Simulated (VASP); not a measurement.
The system is TiRh.

```xyz
2
Lattice="3.1152 0.0000 0.0000 0.0000 3.1152 0.0000 0.0000 0.0000 3.1152" Properties=species:S:1:pos:R:3 pbc="T T T"
Ti    1.5576    1.5576    1.5576
Rh    0.0000    0.0000    0.0000
```

The cell comes from a database or a generator and needn't be the stable form of this composition.

Base run:

| Item | Value |
| --- | --- |
| Program | VASP 6.6.1 |
| Functional | r2SCAN |
| Potentials or basis | VASP PAW PBE potentials, release 64 (Ti_sv, Rh_pv) |
| Cutoff | 520 eV |
| k mesh | 6 × 6 × 6 |
| Occupations | gaussian, width 0.1 eV |
| Spin | no spin polarisation |

Its results: band gap on the k mesh none (metal or under the smearing width); pressure -3.4 GPa.

Question: The run is repeated on the same cell with these changes: functional from r2SCAN to PBE. What comes out?

Answer: Band gap on the k mesh none (metal or under the smearing width); pressure -0.7 GPa.

Caveats: the PAW data sets were made with another functional, which shifts forces and pressure a little (some runs).

Wall-clock times with 2 atoms in the input: PBE single point, 6 s; r2SCAN single point, 26 s. They ran on one MPI rank of Intel Xeon Platinum 8559C (Emerald Rapids). Launch command: `mpirun -np 1 vasp_std > vasp.out`. The times give a sense of scale, and aren't a controlled comparison. The hosts were shared, so the times are rough.
